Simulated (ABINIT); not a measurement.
Runs of ABINIT 10.8.3 (patched build) on MnSe. It takes space group Fm-3m (No. 225, cubic). Conventional cell: a = 5.469 Å, b = 5.469 Å, c = 5.469 Å, α = 90.00°, β = 90.00°, γ = 90.00°. Around Se (site symmetry m-3m) lie 6 Mn at 2.73 Å. Mn (site symmetry m-3m) has 6 Se at 2.73 Å as nearest neighbours. The cell is a database's computed one.

```tsv
task	level	potentials or basis	cell	k mesh	cutoff (eV)	cutoff smearing ecutsm (Ha)	bands in the sums	broadening (eV)	scissor shift (eV)	tensor components	gap on the mesh (eV)	pressure (GPa)	moment (μB)
single point	LDA	PseudoDojo NC SR LDA v0.4.1 standard	cell relaxed	6 × 6 × 6	1306	-	-	-	-	-	none	0.0	4.33
single point	PBEsol	PseudoDojo NC SR PBEsol v0.4.1 standard	cell relaxed	6 × 6 × 6	1306	-	-	-	-	-	none	0.0	4.45
single point	PBEsol	PseudoDojo NC SR PBEsol v0.4 stringent	cell relaxed	6 × 6 × 6	1769	-	-	-	-	-	none	-0.1	4.44
optical spectrum	PBEsol	PseudoDojo NC SR PBEsol v0.4.1 standard	cell relaxed at zero pressure by an earlier run	6 × 6 × 6, with 4 shifts	1306	0.5	22	0.15	0	[11]	-	(b)	(a)
relaxation of cell and atoms	PBEsol	PseudoDojo NC SR PBEsol v0.4.1 standard	relaxed	6 × 6 × 6	1306	0.5	-	-	-	-	none	0.0	4.45
```

Alike in all rows: spin collinear, ferromagnetic start; smearing fermi-dirac 0.05 eV.

Problem. Fill in the values left out.

Solution. (a) 4.36; (b) -0.7.

Caveats: a cell with one magnetic atom can't hold antiferromagnetic order, which such compounds often take; semilocal functionals often make such compounds metallic where correlation or magnetic order opens a gap, which also shifts bond lengths (some runs); the intraband (Drude) term is left out (some runs); spectra need much finer meshes, so this one isn't converged (some runs); independent-particle spectra lack excitons (some runs).

A k mesh can miss the band edges, and the runs leave out spin-orbit coupling on Se.

A gap of «none» marks a metal or a gap under the smearing width.

The runs don't all hold the same shells in valence.

Run times: 5 timed runs behind this (inputs of 2 atoms) took 51 s to 14 min of wall time each (median 3.1 min), on 1 to 4 threads or MPI ranks of various AMD EPYC, Arm Neoverse and Intel Xeon processors. Of these: LDA single point, 99 s on one thread; PBEsol single point (2 runs), 51 s to 3.1 min each on 1 to 4 threads or MPI ranks; PBEsol cell relaxation, 3.3 min on 4 MPI ranks. The times give a sense of scale, and aren't a controlled comparison. The hosts were shared with other jobs, which can slow a run.
